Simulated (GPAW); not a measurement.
A run of GPAW 26.7.0:

The input run.py:

```python
from ase import Atoms
from ase.eos import EquationOfState
from ase.io import Trajectory
from ase.units import GPa
from ase.parallel import parprint
from gpaw import GPAW, PW

atoms = Atoms(['Ba', 'C', 'C'],
              cell=[[-2.203521, 2.203521, 3.634493],
                    [2.203521, -2.203521, 3.634493],
                    [2.203521, 2.203521, -3.634493]],
              scaled_positions=[[0.0, 0.0, 0.0],
                                [0.412992, 0.412992, 0.0],
                                [0.587008, 0.587008, 0.0]],
              pbc=True)

traj = Trajectory('eos.traj', 'w')
volumes, energies = [], []
for x in [0.94, 0.96, 0.98, 1.0, 1.02, 1.04, 1.06]:
    a = atoms.copy()
    a.set_cell(atoms.cell * x**(1 / 3), scale_atoms=True)
    calc = GPAW(mode=PW(800),
                xc='MGGA_X_R2SCAN+MGGA_C_R2SCAN',
                kpts={'size': (6, 6, 6), 'gamma': True},
                occupations={'name': 'fermi-dirac', 'width': 0.05},
                nbands=19,
                convergence={'density': 1e-05, 'energy': 1e-05},
                maxiter=150,
                txt=f'eos-{x:.2f}.txt')
    a.calc = calc
    energies.append(a.get_potential_energy(force_consistent=True))
    volumes.append(a.get_volume())
    p = -a.get_stress()[:3].mean() / GPa
    calc.write(f'eos-{x:.2f}.gpw')
    traj.write(a)
    parprint(f'{x:.2f} {volumes[-1]:10.4f} A^3 {energies[-1]:14.6f} eV {p:9.3f} GPa', flush=True)

v0, e0, B = EquationOfState(volumes, energies, eos='birchmurnaghan').fit()
parprint(f'V0 = {v0:.4f} A^3, E0 = {e0:.6f} eV, B0 = {B / GPa:.2f} GPa')
```

Potentials or basis: GPAW PAW data sets (gpaw-data 1.2.1), pw.

Command:

```bash
$ OMP_NUM_THREADS=1 mpirun -n 4 gpaw python run.py
```

Hardware: 4 MPI ranks on Intel(R) Xeon(R) 6975P-C (Granite Rapids), on a shared host.

Question: Estimate the wall time of this run.

Answer: Run time: 2.2 min on 4 MPI ranks on Intel(R) Xeon(R) 6975P-C (Granite Rapids), on a shared host, peak memory 0.87 GiB a rank. Counts: scf iterations 77, plane waves 3504, bands 19, k points 30.
